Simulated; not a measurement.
**MoN₂ (P4/mbm), a vibration from a frozen displacement**

These are results of DFT PBE, scalar-relativistic, plane waves, PAW, not measurements. Settings: plane waves to 420 eV, k-mesh 12×12×18 (Γ-centred), Gaussian smearing 0.15 eV. No spin polarisation. Energies are free energies at this smearing, counted from the undisturbed cell; pressure is positive in compression.

The undisturbed cell (relaxed at this level; with this scan's settings it stands at 0.1 GPa; it needn't be the usual structure):

```
CELL_PARAMETERS angstrom
4.33306 0.00000 0.00000
0.00000 4.33306 0.00000
0.00000 0.00000 2.75189
ATOMIC_POSITIONS crystal
Mo 0.50000 0.50000 0.00000
Mo 0.00000 0.00000 0.00000
N 0.88790 0.38790 0.50000
N 0.11210 0.61210 0.50000
N 0.38790 0.11210 0.50000
N 0.61210 0.88790 0.50000
```

Atom 3 (N) is moved by x along the Cartesian unit vector (0.000, 1.000, 0.000); the cell and all other atoms stay fixed. The cell's volume is 51.67 Å³; the moved atoms weigh 14.007 u together and the others 233.921 u.

```
  x (Å)  ΔE (meV/cell) total force on the moved atoms along the move (eV/Å) pressure (GPa)
-0.1000         126.60                                                2.4704         -0.5963
-0.0333          14.59                                                0.8650         -0.3754
 0.0000           0.00                                                0.0043          0.0964
 0.0667          60.41                                               -1.8407          1.7762
```

**Question.** What frequency belongs to this motion?

**Answer.** The force constant is k = −dF/dx = 26.451 eV/Å², from the parabola through x = -0.0333, 0 and 0.0667. In every cell the moved atoms swing against the rest, so the mass is μ = m₁m₂/(m₁ + m₂) = 13.216 u, and ν̃ = 521.5 cm⁻¹ × √(|k|/μ) = 738 cm⁻¹. The pattern needn't be a normal mode: ν̃² is then a weighted mean of the squared nonzero frequencies at the zone centre of this cell, so it lies between the lowest and the highest of them.

**Question.** How far does the harmonic law reach?

**Answer.** At x = -0.100 Å, kx²/2 = 132.26 meV against the computed 126.60 meV (-4.3 %): the well is still close to harmonic there.

In a metal these slopes depend on the k mesh and the smearing.

Cost: 4 runs of about 3.3 core-minutes in all, on Intel Xeon 6975P-C (Granite Rapids) (shared hosts).

The moved nitrogen belongs to a short N–N pair, and the displacement runs obliquely to that bond, so 738 cm⁻¹ mixes N–N stretching with sideways motion against the Mo–N framework. It shouldn't be read as the N–N stretching frequency, which probably lies higher because only part of this displacement changes the bond length.

The well is slightly lopsided. Positive x pushes the atom towards its partner, and the restoring force grows faster than linearly; negative x stretches the pair, and the force falls below the linear law. This is the usual asymmetry of a covalent bond, where short-range repulsion steepens the compressed side while the bond weakens on extension. The pressure fits this picture, rising to 1.7762 GPa when the pair is squeezed and turning negative when it is stretched. The Mo–N contacts also change, so the asymmetry can't be assigned to the N–N bond alone.

The positive curvature shows a restoring force for this one displacement, but doesn't establish that the structure is dynamically stable, since a soft mode could be hidden in the average or lie away from the zone centre.
